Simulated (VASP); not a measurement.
# SrAlGeH (P3m1) in VASP: reference runs, part 2 of 2

VASP 6.6.1. Earlier steps stand in the parts before.

### Step 6. Equation of state, PBE, 19.18 Å³/atom (volume scaled by 0.98)

Contents of INCAR:

```
SYSTEM = SrAlGeH
PREC     = Accurate       ! precision mode
ENCUT    = 520            ! plane-wave cutoff, eV
EDIFF    = 1E-7           ! SCF threshold, eV
ISMEAR   = -1             ! smearing method
SIGMA    = 0.05           ! smearing width, eV
LREAL    = .False.        ! projectors in reciprocal space
LASPH    = .True.         ! aspherical terms in the spheres
NELM     = 60             ! most SCF steps
ALGO     = Normal         ! electronic algorithm
ISIF     = 2              ! what is computed and relaxed
LWAVE    = .False.        ! write WAVECAR
LCHARG   = .False.        ! write CHGCAR
GGA      = PE             ! functional
NBANDS   = 22             ! bands
```

Contents of KPOINTS:

```
Automatic mesh
0
Gamma
  7 7 6
  0 0 0
```

Contents of POSCAR:

```
SrAlGeH
1.0
    4.2371600982      0.0000000000      0.0000000000
   -2.1185800491      3.6694882849      0.0000000000
    0.0000000000      0.0000000000      4.9339296264
Sr Ge Al H
1 1 1 1
Direct
    0.3333333333      0.6666666667      0.0046010000
    0.6666666667      0.3333333333      0.5612960000
    0.0000000000      0.0000000000      0.4580490000
    0.0000000000      0.0000000000      0.1052520000
```

Potentials or basis: VASP PAW PBE potentials, release 64 (Sr_sv, Ge_d, Al, H).

The run is started by

```bash
$ cat potpaw_PBE.64/Sr_sv/POTCAR potpaw_PBE.64/Ge_d/POTCAR potpaw_PBE.64/Al/POTCAR potpaw_PBE.64/H/POTCAR > POTCAR
$ mpirun -np 1 vasp_std > vasp.out
```

It took 58 s on 1 thread of Intel Xeon Platinum 8488C (Sapphire Rapids), shared host; peak memory 0.24 GiB.

It converged, with:

```
Free energy            : -15.2954 eV
Pressure               : 1.3 GPa
Largest force          : 0.049 eV/Å
Band gap on the k mesh : 0.70 eV, indirect (least direct gap 1.39 eV)
```

Caveat: an odd mesh through Γ misses points on the zone boundary, where band edges often lie.

### Step 7. Equation of state, PBE, 19.96 Å³/atom (volume scaled by 1.02)

Contents of INCAR:

```
SYSTEM = SrAlGeH
PREC = Accurate
ENCUT = 520
EDIFF = 1E-7
ISMEAR = -1
SIGMA = 0.05
LREAL = .False.
LASPH = .True.
NELM = 60
ALGO = Normal
ISIF = 2
LWAVE = .False.
LCHARG = .False.
GGA = PE
NBANDS = 22
```

Contents of KPOINTS:

```
regular mesh
0
Gamma
  7 7 6
  0 0 0
```

Contents of POSCAR:

```
SrAlGeH
1.0
    4.2940415178      0.0000000000      0.0000000000
   -2.1470207589      3.7187490393      0.0000000000
    0.0000000000      0.0000000000      5.0001647733
Sr Ge Al H
1 1 1 1
Direct
    0.3333333333      0.6666666667      0.0046010000
    0.6666666667      0.3333333333      0.5612960000
    0.0000000000      0.0000000000      0.4580490000
    0.0000000000      0.0000000000      0.1052520000
```

The run is started by

```bash
$ cat potpaw_PBE.64/Sr_sv/POTCAR potpaw_PBE.64/Ge_d/POTCAR potpaw_PBE.64/Al/POTCAR potpaw_PBE.64/H/POTCAR > POTCAR
$ mpirun -np 1 vasp_std > vasp.out
```

Run time: 52 s. Hardware: 1 thread of Intel Xeon Platinum 8488C (Sapphire Rapids), shared host; peak memory 0.24 GiB.

Results (log left out):

| Quantity | Value |
| --- | --- |
| Free energy | -15.3000 eV |
| Pressure | -0.9 GPa |
| Largest force | 0.075 eV/Å |
| Band gap on the k mesh | 0.69 eV, indirect (least direct gap 1.32 eV) |

Caveat: an odd mesh through Γ misses points on the zone boundary, where band edges often lie.

### Step 8. Equation of state, PBE, 20.35 Å³/atom (volume scaled by 1.04)

Contents of INCAR:

```
SYSTEM = SrAlGeH
ALGO = Normal
EDIFF = 1E-7
ENCUT = 520
GGA = PE
ISIF = 2
ISMEAR = -1
LASPH = .True.
LCHARG = .False.
LREAL = .False.
LWAVE = .False.
NBANDS = 22
NELM = 80
PREC = Accurate
SIGMA = 0.05
```

Contents of KPOINTS:

```
k-points
0
Gamma
  7 7 6
  0 0 0
```

Contents of POSCAR:

```
SrAlGeH
1.0
    4.3219256856      0.0000000000      0.0000000000
   -2.1609628428      3.7428974370      0.0000000000
    0.0000000000      0.0000000000      5.0326342855
Sr Ge Al H
1 1 1 1
Direct
    0.3333333333      0.6666666667      0.0046010000
    0.6666666667      0.3333333333      0.5612960000
    0.0000000000      0.0000000000      0.4580490000
    0.0000000000      0.0000000000      0.1052520000
```

Potentials or basis: VASP PAW PBE potentials, release 64 (Sr_sv, Ge_d, Al, H).

The run is started by

```bash
$ cat potpaw_PBE.64/Sr_sv/POTCAR potpaw_PBE.64/Ge_d/POTCAR potpaw_PBE.64/Al/POTCAR potpaw_PBE.64/H/POTCAR > POTCAR
$ mpirun -np 1 vasp_std > vasp.out
```

OUTCAR:

```text
SYSTEM = SrAlGeH
   EDIFF = 1E-7
   ENCUT = 520
   GGA = PE
   ISIF = 2
   ISMEAR = -1
   LASPH = .True.
   LREAL = .False.
   NELM = 80
   PREC = Accurate

 ion  position               nearest neighbor table
   1  0.333  0.667  0.005-   4 2.55   4 2.55   4 2.55   2 3.35   2 3.35   2 3.35   3 3.38   3 3.38
                             3 3.38   3 3.71   3 3.71   3 3.71   2 3.75   2 3.75   2 3.75
   2  0.667  0.333  0.561-   3 2.55   3 2.55   3 2.55   1 3.35   1 3.35   1 3.35   1 3.75   1 3.75
                             1 3.75
   3  0.000  0.000  0.458-   4 1.78   2 2.55   2 2.55   2 2.55   1 3.38   1 3.38   1 3.38   1 3.71
                             1 3.71   1 3.71
   4  0.000  0.000  0.105-   3 1.78   1 2.55   1 2.55   1 2.55

  LATTYP: Found a hexagonal cell.
 ALAT       =     4.3219256856
 C/A-ratio  =     1.1644425776

  Lattice vectors:

 A1 = (   4.3219256856,   0.0000000000,   0.0000000000)
 A2 = (  -2.1609628428,   3.7428974370,   0.0000000000)
 A3 = (   0.0000000000,   0.0000000000,   5.0326342855)

Analysis of symmetry for initial positions (statically):
=====================================================================
 Subroutine PRICEL returns:
 Original cell was already a primitive cell.

[... 190 lines left out ...]
 val. band max:        3.7409415459   @ k =   0.0000   0.0000   0.5000
 cond. band min:       4.4171028635   @ k =   0.0000   0.4286   0.1667
 fundamental gap:      0.6761613176
 Fermi energy:         4.0374897950

 k-point     1 :       0.0000    0.0000    0.0000
  band No.  band energies     occupation
      1     -31.5616      2.00000
      2     -19.7825      2.00000
      3     -19.7825      2.00000
      4     -19.7435      2.00000
      5     -19.7435      2.00000
      6     -19.7398      2.00000
[... 989 lines left out ...]
     21       9.4784      0.00000
     22       9.8232      0.00000

------------------------ aborting loop because EDIFF is reached ----------------------------------------

  FORCE on cell =-STRESS in cart. coord.  units (eV):
  Direction    XX          YY          ZZ          XY          YZ          ZX
  --------------------------------------------------------------------------------------
  -------------------------------------------------------------------------------------
  Total       -1.0526830     -1.0526830     -0.6939072     -0.0000000     -0.0000000      0.0000000
  in kB      -20.7170344    -20.7170344    -13.6562473     -0.0000000     -0.0000000      0.0000000
  external PRESSURE =     -18.3634387 kB  Pullay stress =       0.0000000 kB

 VOLUME and BASIS-vectors are now :
 -----------------------------------------------------------------------------
  energy-cutoff  :      520.00
  volume of cell :       81.41
      direct lattice vectors                 reciprocal lattice vectors
     4.321925686  0.000000000  0.000000000     0.231378342  0.133586348  0.000000000
    -2.160962843  3.742897437  0.000000000     0.000000000  0.267172696  0.000000000
     0.000000000  0.000000000  5.032634286     0.000000000  0.000000000  0.198703093

 POSITION                                       TOTAL-FORCE (eV/Angst)
 -----------------------------------------------------------------------------------
     -0.00000      2.49526      0.02316         0.000000     -0.000000     -0.052551
      2.16096      1.24763      2.82480        -0.000000      0.000000     -0.000624
      0.00000      0.00000      2.30519         0.000000     -0.000000     -0.068247
      0.00000      0.00000      0.52969         0.000000     -0.000000      0.121422
 -----------------------------------------------------------------------------------
    total drift:                               -0.000002      0.000001     -0.000948

  FREE ENERGIE OF THE ION-ELECTRON SYSTEM (eV)
  ---------------------------------------------------
  free  energy   TOTEN  =       -15.2870849362 eV

  energy  without entropy=      -15.2870670268  energy(sigma->0) =      -15.28707598
```

Wall time 52 s (1 thread of Intel Xeon Platinum 8488C (Sapphire Rapids), shared host); peak memory 0.24 GiB.

What came out:

```yaml
Free_energy: -15.2871 eV
Pressure: -1.8 GPa
Largest_force: 0.121 eV/Å
Band_gap_on_the_k_mesh: 0.68 eV, indirect (least direct gap 1.28 eV)
```

Caveat: an odd mesh through Γ misses points on the zone boundary, where band edges often lie.

### Step 9. Equation of state, PBE, 20.74 Å³/atom (volume scaled by 1.06)

Contents of INCAR:

```
  PREC = Accurate
  ENCUT = 520
  EDIFF = 1E-7
  ISMEAR = -1
  SIGMA = 0.05
  LREAL = F
  LASPH = T
  NELM = 80
  ALGO = Normal
  ISIF = 2
  LWAVE = F
  LCHARG = F
  GGA = PE
  NBANDS = 22
```

Contents of KPOINTS:

```
regular mesh
0
Gamma
  7 7 6
```

Contents of POSCAR:

```
SrAlGeH
1.0
    4.3494546169      0.0000000000      0.0000000000
   -2.1747273085      3.7667381908      0.0000000000
    0.0000000000      0.0000000000      5.0646901452
Sr Ge Al H
1 1 1 1
Direct
    0.3333333333      0.6666666667      0.0046010000
    0.6666666667      0.3333333333      0.5612960000
    0.0000000000      0.0000000000      0.4580490000
    0.0000000000      0.0000000000      0.1052520000
```

Potentials or basis: VASP PAW PBE potentials, release 64 (Sr_sv, Ge_d, Al, H).

The run is started by

```bash
$ cat potpaw_PBE.64/Sr_sv/POTCAR potpaw_PBE.64/Ge_d/POTCAR potpaw_PBE.64/Al/POTCAR potpaw_PBE.64/H/POTCAR > POTCAR
$ mpirun -np 1 vasp_std > vasp.out
```

Run time: 49 s. Hardware: 1 thread of Intel Xeon Platinum 8488C (Sapphire Rapids), shared host; peak memory 0.24 GiB.

Results (log left out):

```
Free energy            : -15.2653 eV
Pressure               : -2.7 GPa
Largest force          : 0.164 eV/Å
Band gap on the k mesh : 0.67 eV, indirect (least direct gap 1.16 eV)
```

Caveat: an odd mesh through Γ misses points on the zone boundary, where band edges often lie.

### Step 10. Equation of state, PBE

Potentials or basis: VASP PAW PBE potentials, release 64 (Sr_sv, Ge_d, Al, H).

No new run: the results of the series are fitted here.

Results:

```yaml
Equilibrium_volume: 19.65 Å³/atom
Bulk_modulus_at_fixed_shape_and_positions: 55 GPa
Pressure_derivative_of_the_bulk_modulus: 4.2
```

Energy against volume, from the lowest point:
```csv
volume (Å³/atom),energy (meV/atom)
18.396,15.24
18.787,6.91
19.178,1.94
19.570,0.00
19.961,0.78
20.353,4.02
20.744,9.47
```

Caveat: the cell was scaled at fixed shape and fractional positions, which overstates the stiffness of a crystal with free parameters, most of all of layers and chains.

### Step 11. The runs side by side

| task | cell | gap on the mesh (eV) | pressure (GPa) | largest force (eV/Å) |
| --- | --- | --- | --- | --- |
| single point | as given | 0.70 | 0.2 | 0.04 |
| single point | atoms moved at random, drawn with an rms of 0.05 Å | 0.68 | 0.2 | 0.26 |
| equation of state | as given | - | - | - |

Alike in all rows: level PBE; potentials or basis VASP PAW PBE potentials, release 64 (Sr_sv, Ge_d, Al, H); no spin polarisation; k mesh 7 × 7 × 6; cutoff (eV) 520; smearing fermi-dirac 0.05 eV.

Caveats: an odd mesh through Γ misses points on the zone boundary, where band edges often lie (some runs); the cell was scaled at fixed shape and fractional positions, which overstates the stiffness of a crystal with free parameters, most of all of layers and chains (some runs).

Total energies depend on the potentials used, so only differences within one code and one set of settings carry meaning.
